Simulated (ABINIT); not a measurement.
TiNb:

```xyz
2
Lattice="1.6410 -2.3180 0.0000 1.6410 2.3180 0.0000 0.0000 0.0000 4.6459" Properties=species:S:1:pos:R:3 pbc="T T T"
Nb    0.0000    0.0000    0.0000
Ti    1.6410    0.0000    2.3230
```

The cell comes from a database or a generator and needn't be the stable form of this composition.

| Item | Value |
| --- | --- |
| Program | ABINIT 10.8.3 (patched build) |
| Task | relaxation of cell and atoms |
| Functional | LDA |
| Potentials or basis | JTH PAW LDA v2.0 |
| Cutoff | 435 eV |
| k mesh | 10 × 10 × 6 |
| Occupations | fermi-dirac, width 0.05 eV |
| Spin | no spin polarisation |

At the start: pressure -9.8 GPa; volume 17.67 Å³/atom.

How do energy, volume and symmetry change on relaxing?

Over 9 steps the energy falls by 41.0 meV/atom and the volume is 16.43 Å³/atom (-7.1 %); space group Cmmm (No. 65, to 0.05 Å).

Step by step:
| step | energy change (eV) | largest force (eV/Å) | pressure (GPa) | volume (Å³) |
| --- | --- | --- | --- | --- |
| 1 | 0.0000 | 0.0000 | -9.84 | 35.35 |
| 2 | -0.0528 | 0.0000 | -6.08 | 34.29 |
| 3 | -0.0811 | 0.0000 | 0.49 | 32.75 |
| 4 | -0.0814 | 0.0000 | 0.01 | 32.85 |
| 5 | -0.0815 | 0.0000 | -0.11 | 32.88 |
| 6 | -0.0819 | 0.0000 | -0.27 | 32.91 |
| 7 | -0.0819 | 0.0000 | -0.14 | 32.88 |
| 8 | -0.0820 | 0.0000 | -0.02 | 32.86 |
| 9 | -0.0820 | 0.0000 | 0.00 | 32.85 |

Final structure:
```
Nb Ti
1.0
     1.58633   -2.27300    0.00000
     1.58633    2.27300    0.00000
     0.00000    0.00000    4.55559
Nb Ti
1 1
Cartesian
  0.0000 0.0000 0.0000
  1.5863 0.0000 2.2778
```

Time and hardware: the LDA cell relaxation behind this (2 atoms in its input) took 7 min of wall time on one thread of Intel Xeon 6975P-C (Granite Rapids). The command was `abinit run.abi > log 2>&1`. The host was shared with other jobs.
